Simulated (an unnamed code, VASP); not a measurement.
## One calculation of CuO, two programs

```
Cu O
1.0
     0.00000    2.10481    2.10481
     2.10481    0.00000    2.10481
     2.10481    2.10481    0.00000
Cu O
1 1
Direct
  0.00000 0.00000 0.00000
  0.50000 0.50000 0.50000
```

Alike in both runs: task single point; functional PBE; k mesh 18 × 18 × 18; occupations gaussian, width 0.1 eV; no spin polarisation.

|  | VASP | unnamed code |
| --- | --- | --- |
| version | VASP 6.6.1 | unnamed code |
| potentials or method | VASP PAW PBE potentials, release 64 (Cu, O) | scalar-relativistic, plane waves, PAW |
| plane-wave cutoff (eV) | 520 | 420 |
| valence electrons in the cell | 17 | 25 |

|  | VASP | unnamed code | unnamed code less VASP |
| --- | --- | --- | --- |
| gap on the k mesh at the Fermi level (eV) | none | none | - |
| pressure (GPa) | 4.9 | 4.6 | -0.30 |

A gap of «none» marks a metal or a gap that the smearing closes. The functional is the same, so the differences come from potentials, cutoffs and numerics. The two sets of potentials don't hold the same shells in valence.

Caveats: an odd number of electrons without spin polarisation forces a metal; a magnetic or distorted state may lie lower; the run has no spin polarisation; semilocal functionals often make such compounds metallic where correlation or magnetic order opens a gap, which also shifts bond lengths.

How long it took:

|  | VASP | unnamed code |
| --- | --- | --- |
| wall time | not given | 9.1 s |
| run on | 1 core | 1 thread |
| processor | Intel Xeon Platinum 8488C (Sapphire Rapids) | not recorded |
| launch command | `mpirun -np 1 vasp_std > vasp.out` | `dft run input.yaml --threads 1 --pin off --max-ram 2560MiB --backend cpu --events-out ev --progress --plain --runs-dir out` |

Each run was timed once on a shared host, so it is rough. A run may also have computed things that aren't shown. The unnamed code was a development build.
